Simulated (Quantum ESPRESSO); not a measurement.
## RbH under changes of volume

One of the cells (27.503 Å³/atom); the others are scaled copies at fixed shape and fractional positions:

```
Rb H
1.0
     0.00000    3.01850    3.01850
     3.01850    0.00000    3.01850
     3.01850    3.01850    0.00000
Rb H
1 1
Direct
  0.00000 0.00000 0.00000
  0.50000 0.50000 0.50000
```

```yaml
Program: Quantum ESPRESSO 7.5
Functional: PBEsol
Potentials_or_basis: GBRV 1.5 PBEsol
Cutoff: 612 eV
Density_cutoff: 4898 eV
k_mesh: 8 × 8 × 8
Occupations: fermi-dirac, width 0.05 eV
Spin: no spin polarisation
```

```csv
volume (Å³/atom),energy over the lowest point (meV/atom),pressure (GPa),gap on the mesh (eV)
25.852,0.00,0.1,2.69
26.402,0.19,-0.2,2.71
26.953,1.21,-0.4,2.72
27.503,3.00,-0.6,2.73
28.053,5.46,-0.8,2.74
28.603,8.55,-1.0,2.75
29.153,?,?,?
```

Q: What does the run at 29.153 Å³/atom give?

A: Energy over the lowest point 12.19 meV/atom; pressure -1.1 GPa; gap on the mesh 2.76 eV.

Worked out: A Birch-Murnaghan fit of order 3 (a polynomial in V^(-2/3)) to the other rows has its minimum at 26.01 Å³/atom with B0 = V·E''(V) = 12.4 GPa and B' = 3.7. It gives 12.20 meV/atom at 29.153 Å³/atom, against the run's 12.19, and -dE/dV = -1.1 GPa, against -1.1. A straight line through the other rows of the gap, of slope 0.566 eV per unit of ln V (its deformation potential), extrapolates to 2.76 eV, against the run's 2.76.

Energies are extrapolated to zero smearing.

A mesh can miss the band edges. Spin-orbit coupling on Rb is left out.

Run times: 7 timed runs behind this (PBEsol single point; inputs of 2 atoms) needed 6.2 to 7.4 s of wall time each (median 7.2 s), on 2 MPI ranks of Arm Neoverse V2. Launch command: `OMP_NUM_THREADS=1 mpirun -n 2 pw.x -nk 2 -in pw.in > pw.out`. The hosts were shared, so the times are rough.
